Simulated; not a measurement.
Input file:

```yaml
crystal:
  lattice:
    - [2.7589982919, 0.0, 0.0]
    - [-1.3794991459, 2.3893626098, 0.0]
    - [0.0, 0.0, 4.6087820179]
  atoms:
    - { symbol: Ru, position: [0.33333333, 0.66666667, 0.0] }
    - { symbol: Os, position: [0.66666667, 0.33333333, 0.5] }
basis:
  ecutwfc: 420
kpoints:
  mp_grid: { grid: [18, 18, 10] }
hamiltonian:
  xc: pbe
scf:
  occupations: { method: gaussian, width: 0.1 }
output:
  forces: true
  stress: true
  eigenvalues: true
```

It can be run as
```bash
dft run input.yaml --threads 1 --pin off --backend cpu --events-out ev --progress --plain --runs-dir out  # memory cap (--max-ram) not shown
```

Level of theory: DFT PBE, scalar-relativistic, plane waves, PAW.

From the run's log, abridged:

```
Pseudopotentials: kind: paw
Pseudopotential: Ru, paw, valence charge 16, recommended cutoff 420 eV (normal)
Pseudopotential: Os, paw, valence charge 16, recommended cutoff 420 eV (normal)
Functional definition: PBE
Crystal: 2 atoms, lattice volume = 30.382 Å³
Basis set: ecut = 420 eV, 585 PW (Γ), exchange–correlation on 40×40×64 points (8 copies of the dense FFT grid, shifted against one another)
Bands: 20, of which v1, the nominal top of the filled ones, is band 16 counted from 1 (15 counted from 0)
Symmetry: 12 space group operations
Space group: P-6m2 (ITA 187), of the structure as read, at distance tolerance 3.1e-5 Å
k-points: 222 of 3240 (time reversal used)
Initial density: superposition of atomic densities (neutral atoms: chi_scale 0, normalization atom), corrected by the library's trained network
Initial wavefunctions: pseudopotential atomic-orbital guess
Functional: x = pbe(κ = 0.804, μ = 0.21951497), c = pbe(β = 0.06672455)
SCF iter   1: F=—  HF=-17262.986824 eV  |F-HF|=—  |Δ(HF+E_count)|=         —  Δρ=7.74e-3  dr2=9.98e-3  ethr=1.77e-3  ⟨swp⟩=4.1  Hψ=16992  notcnv=0
SCF iter   2: F=—  HF=-17262.989418 eV  |F-HF|=—  |Δ(HF+E_count)|=   2.59e-3  Δρ=4.24e-3  dr2=2.46e-3  ethr=3.12e-5  ⟨swp⟩=2.5  Hψ=7539  notcnv=0
SCF iter   3: F=—  HF=-17262.990541 eV  |F-HF|=—  |Δ(HF+E_count)|=   1.12e-3  Δρ=5.44e-4  dr2=3.95e-5  ethr=7.70e-6  ⟨swp⟩=2.2  Hψ=6514  notcnv=0
SCF iter   4: F=—  HF=-17262.990573 eV  |F-HF|=—  |Δ(HF+E_count)|=   3.14e-5  Δρ=6.73e-5  dr2=1.20e-6  ethr=1.23e-7  ⟨swp⟩=2.1  Hψ=7367  notcnv=0
SCF iter   5: F=—  HF=-17262.990573 eV  |F-HF|=—  |Δ(HF+E_count)|=   9.63e-8  Δρ=1.75e-5  dr2=1.55e-7  ethr=3.76e-9  ⟨swp⟩=2.1  Hψ=6174  notcnv=0
SCF iter   6: F=-17262.990573 eV  HF=-17262.990573 eV  |F-HF|=4.66e-9  |Δ(HF+E_count)|=   1.24e-8  Δρ=3.99e-6  dr2=7.13e-9  ethr=3.13e-10  ⟨swp⟩=4.5  Hψ=14596  notcnv=0
SCF 1 converged in 6 iterations: F = -17262.990573 eV  dr2 = 7.13e-9
SCF converged after 6 iterations
Free energy (F): -17262.990573 eV
Harris-Foulkes:  -17262.990573 eV  (|F-HF|=4.66e-9)
Internal energy: -17262.983034 eV  (E = F + TS)
E sigma→0 (E₀):  -17262.986803 eV
Entropy (-TS):   -0.007539 eV (-3.769 meV/atom)
Fermi energy:    21.991490 eV
--- Per-component energies (eV) ---
  E_band       = -197.577717
  E_kinetic    = 1068.826491
  E_local      = -2237.379541  (includes V_loc(G=0)·N_el)
  E_nonlocal   = 340.178824
  E_hartree    = 790.225285
  E_xc         = -454.601811
  E_vxc        = -519.696436  (∫ρ·V_xc dr)
  E_paw        = -12471.669597  (= ΣΔE_a)
  E_vpaw       = -429.957146  (= ΣTr[D̂ρ^β])
  E_aug_tail   = -0.000233  (compensation charges beyond the density's cutoff)
  E_ewald      = -4298.562451
  E_smearing   = -0.007539  (= −TS)
--- Forces (eV/Å), atoms counted from 1 ---
  atom   1  Ru     0.00000000     0.00000000     0.00000000
  atom   2  Os     0.00000000     0.00000000     0.00000000
--- Stress (GPa, compression-positive) ---
      -15.661087       0.000000       0.000000
        0.000000     -15.661087       0.000000
        0.000000       0.000000     -37.423186
  P = ⅓ Tr σ = -22.9151 GPa (-229.151 kbar)
--- Band table (eV; the first three rows and the last of 222) ---
  k-point 0: bands = ["-64.4034", "-50.9645", "-23.8453", "-23.4502", "-23.4502", "-20.9074", "-20.5872", "-20.5872", "12.9491", "15.9334", "19.2538", "19.5884", "19.5884", "20.1485", "20.1485", "21.1026", "21.1026", "22.0539", "23.2827", "23.2827"]
  k-point 1: bands = ["-64.4034", "-50.9645", "-23.8415", "-23.4501", "-23.4501", "-20.9126", "-20.5873", "-20.5873", "13.0338", "15.9551", "19.2134", "19.5564", "19.5564", "20.1067", "20.1067", "21.2028", "21.2028", "21.7196", "23.2745", "23.2745"]
  k-point 2: bands = ["-64.4034", "-50.9646", "-23.8316", "-23.4500", "-23.4500", "-20.9260", "-20.5875", "-20.5875", "13.2737", "16.0112", "19.1053", "19.4923", "19.4923", "19.9959", "19.9959", "20.9300", "21.4629", "21.4629", "23.2357", "23.2357"]
  k-point 221: bands = ["-64.3465", "-50.8723", "-23.9296", "-23.9152", "-23.7143", "-21.0089", "-20.9953", "-20.8455", "17.4591", "17.4695", "18.0436", "18.0976", "19.0568", "19.4498", "20.7493", "20.8536", "23.1637", "23.4742", "29.4150", "29.8096"]
```

The run converged.

Spin–orbit coupling is left out, which can shift energies with elements as heavy as these.

Timing: the PBE single point behind this (2 atoms in its input) took 15 s (wall time) on one thread (processor not recorded). The program was a development build.
